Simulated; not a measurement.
# Notes on a calculation: MgCl₂

Computed with an electronic-structure code (plane waves, PAW, 420 eV cutoff): PBEsol, scalar-relativistic, no spin polarisation, 10×10×6 k-mesh, Gaussian smearing of 0.05 eV; PAW files: the program's generated set soft_2.

The chain of runs began from a cell as deposited in COD, expanded in volume. The relaxation kept the space group but changed the cell's proportions, one axis by 5 % at equal volume, so the results may not describe the measured structure. The database's entry of this formula in the relaxed cell's space group, P-3m1, has axes of 3.641 × 3.641 × 5.927 Å and 22.68 Å³/atom (1982), the relaxed one 3.620 × 3.620 × 6.323 Å and 23.92.

Starting cell:

```cif
data_structure
_symmetry_space_group_name_H-M 'P 1'
_symmetry_Int_Tables_number 1
_cell_length_a 3.6531
_cell_length_b 3.6531
_cell_length_c 5.9467
_cell_angle_alpha 90.000
_cell_angle_beta 90.000
_cell_angle_gamma 120.000
_cell_volume 68.73
loop_
_atom_site_label
_atom_site_type_symbol
_atom_site_fract_x
_atom_site_fract_y
_atom_site_fract_z
_atom_site_occupancy
Mg1 Mg 0.00000 0.00000 0.00000 1
Cl1 Cl 0.33333 0.66667 0.23000 1
Cl2 Cl 0.66667 0.33333 0.77000 1
```

The runs in order:

| run | level | k-mesh | kind | V (Å³/atom) | P (GPa) | E − E(final) (meV/atom) | gap on the mesh (eV) |
| --- | --- | --- | --- | --- | --- | --- | --- |
| 1 | PBEsol | 10×10×6 | cell and atoms relaxed | 23.92 | 0.0 | 0.0 | 5.63 |

Cell and atoms are those of this level's equilibrium.

The final structure (symmetry read at 0.01 Å). The structure is trigonal, space group P-3m1 (No. 164). Conventional cell: a = 3.620 Å, b = 3.620 Å, c = 6.323 Å, α = 90.00°, β = 90.00°, γ = 120.00°. Mg (site symmetry -3m) has 6 Cl at 2.50 Å as nearest neighbours. Around Cl (site symmetry 3m) lie 3 Mg at 2.50 Å. (Shells end 15 % past the nearest neighbour.)

At the final geometry the gap, band path included, is 5.63 eV. Against the elements' standard states, run alike and uncorrected, the formation energy is -1.94 eV/atom. The runs in the table took roughly 1 core-minutes.

**What lies behind the numbers.**

Within 0.6 eV of the edges the projected states are 100 % Cl 3p at the top of the valence band and 68 % Mg 3s at the bottom of the conduction band. The lowest excitation takes an electron from Cl back to Mg, as in ionic insulators.

Shannon's ionic radii give a check on the bond lengths: Mg²⁺ with 6 neighbours 0.72 Å + Cl⁻ 1.81 Å (six-fold value) = 2.53 Å against a computed mean of 2.50 Å. Sums and bonds agree within 3 %, so ion sizes set the bond lengths.

Semilocal functionals underestimate band gaps, commonly by a third or more. The structure is built of weakly bound layers, and this functional has no dispersion term, so their spacing and all that hangs on it (volume, the soft elastic constants, low modes, dielectric constants) are poorly given.
